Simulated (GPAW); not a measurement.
Runs of GPAW 26.7.0 on B2W. The structure is hexagonal, space group P6/mmm (No. 191). The conventional cell has a = 3.020 Å, b = 3.020 Å, c = 3.050 Å, α = 90.00°, β = 90.00°, γ = 120.00°. Around W (site symmetry 6/mmm) lie 12 B at 2.32 Å. B (site symmetry -6m2) has 3 B at 1.74 Å as nearest neighbours. 

```tsv
task	level	spin	cell	k mesh	optimizer	fmax	max steps	convergence	band path	gap on the mesh (eV)	pressure (GPa)	relaxed volume (Å³/atom)
relaxation of cell and atoms	PBEsol+D3	off	relaxed	7 × 7 × 6	BFGS	0.02 eV/Å	60	density=1e-05 forces=0.0001	-	none	-0.1	8.53
relaxation of cell and atoms	PBEsol+D3(BJ)+ATM	off	relaxed	7 × 7 × 6	BFGS	0.02 eV/Å	60	density=1e-05 forces=0.0001	-	none	-0.1	8.50
relaxation of cell and atoms	PBEsol+D3(BJ)	off	relaxed	7 × 7 × 6	BFGS	0.02 eV/Å	60	density=1e-05 forces=0.0001	-	none	-0.1	(b)
band structure	PBEsol	off	as given	10 × 10 × 9	-	-	-	-	GMKGALHA,LM,KH	-	29.4	-
band structure	PBEsol	SOC, no magnetisation	as given	10 × 10 × 9	-	-	-	-	GMKGALHA,LM,KH	-	29.4	-
relaxation of cell and atoms	PBEsol	off	relaxed	7 × 7 × 6	BFGS	0.02 eV/Å	60	density=1e-05 forces=0.0001	-	none	-0.2	(a)
relaxation of cell and atoms	PBEsol+D4	off	relaxed	7 × 7 × 6	BFGS	0.02 eV/Å	60	density=1e-05 forces=0.0001	-	none	-0.1	8.52
```

Alike in all rows: potentials or basis PAW data sets generated in the run's folder for this functional, pw; cutoff (eV) 800; smearing fermi-dirac 0.05 eV.

**Question.** Fill in the values left out.

**Answer.** (a) 8.65; (b) 8.46.

Caveats: the real-space grid changes only in steps as the cell moves (some runs); pairwise dispersion overbinds metals, which lowers pressure and volume (some runs); the pressure on the cell as given is tens of GPa (some runs); spin-orbit coupling is left out, which moves the levels of the heavy elements (some runs); spin-orbit coupling was added after a scalar SCF, so levels and gaps hold it while energy, forces, pressure and moments don't (some runs); this program's spin-orbit splittings come out too wide for heavy elements (some runs).

A k mesh can miss the band edges, and rows without SOC leave out spin-orbit coupling on W.

A gap of «none» marks a metal or a gap under the smearing width.

Timing: 7 timed runs behind this (inputs of 3 atoms) took 23 s to 2 min of wall time each (median 61 s), on one thread of AMD EPYC 9R45 (Zen 5) or Intel Xeon 6975P-C (Granite Rapids). Among them: PBEsol band structure (2 runs), 23 to 27 s each; PBEsol+D3(BJ) cell relaxation, 58 s; PBEsol+D3 cell relaxation, 61 s; PBEsol cell relaxation, 65 s; PBEsol+D4 cell relaxation, 2 min. Each time covers all that its run computed. The hosts were shared, so the times are rough.
